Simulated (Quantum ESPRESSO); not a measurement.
Write the native input for Quantum ESPRESSO 7.5 that does the following.

- Task: single point
- Functional: PBE
- Potentials or basis: SSSP 1.3 efficiency PBE
- Cutoff: 748 eV
- Density cutoff: 5987 eV
- k mesh: 7 × 7 × 5
- Occupations: fermi-dirac, width 0.05 eV
- Spin: no spin polarisation
- Mixing beta: 0.5
- Most SCF iterations: 120
- SCF threshold: 8e-10 Ry

TlSbS2:

```
Tl Sb S
1.0
     4.12270    0.00000    0.00000
     0.00000    4.12270    0.00000
     0.00000    0.00000    5.82678
Tl Sb S
1 1 2
Direct
  0.00436 0.00573 0.99829
  0.49912 0.50744 0.50379
  0.50780 0.50072 0.99436
  0.00384 0.00017 0.50911
```

The cell comes from a database or a generator and needn't be the stable form of this composition.

The cell isn't the ideal one: atoms moved at random, drawn with an rms of 0.05 Å.

One way to write it, as run:

pw.in

```
&CONTROL
  calculation = 'scf'
  prefix = 'pwscf'
  outdir = './tmp'
  pseudo_dir = './pseudo'
  tprnfor = .true.
  tstress = .true.
  disk_io = 'nowf'
/
&SYSTEM
  ibrav = 0
  nat = 4
  ntyp = 3
  ecutwfc = 55
  ecutrho = 440
  nbnd = 28
  occupations = 'smearing'
  smearing = 'fd'
  degauss = 0.00367493
/
&ELECTRONS
  conv_thr = 8d-10
  electron_maxstep = 120
  mixing_beta = 0.5
/
ATOMIC_SPECIES
Tl   204.3800 Tl_pbe_v1.2.uspp.F.UPF
Sb   121.7600 sb_pbe_v1.4.uspp.F.UPF
S     32.0600 s_pbe_v1.4.uspp.F.UPF
CELL_PARAMETERS angstrom
   4.1227010000    0.0000000000    0.0000000000
   0.0000000000    4.1227010000    0.0000000000
   0.0000000000    0.0000000000    5.8267790000
ATOMIC_POSITIONS crystal
Tl     0.0043620000    0.0057250000   -0.0017060000
Sb     0.4991190000    0.5074370000    0.5037920000
S      0.5078030000    0.5007160000   -0.0056380000
S      0.0038400000    0.0001690000    0.5091090000
K_POINTS automatic
7 7 5 0 0 0
```

Potentials or basis: SSSP 1.3 efficiency PBE.

Command:

```sh
$ OMP_NUM_THREADS=1 pw.x -in pw.in > pw.out
```

It gave:

```json
{
 "Pressure": "0.0 GPa",
 "Largest force": "0.296 eV/Å",
 "Band gap on the k mesh": "none (metal or under the smearing width)"
}
```

Run time: 5.2 min on 1 thread of Arm Neoverse V2, on a shared host, peak memory 0.63 GiB.
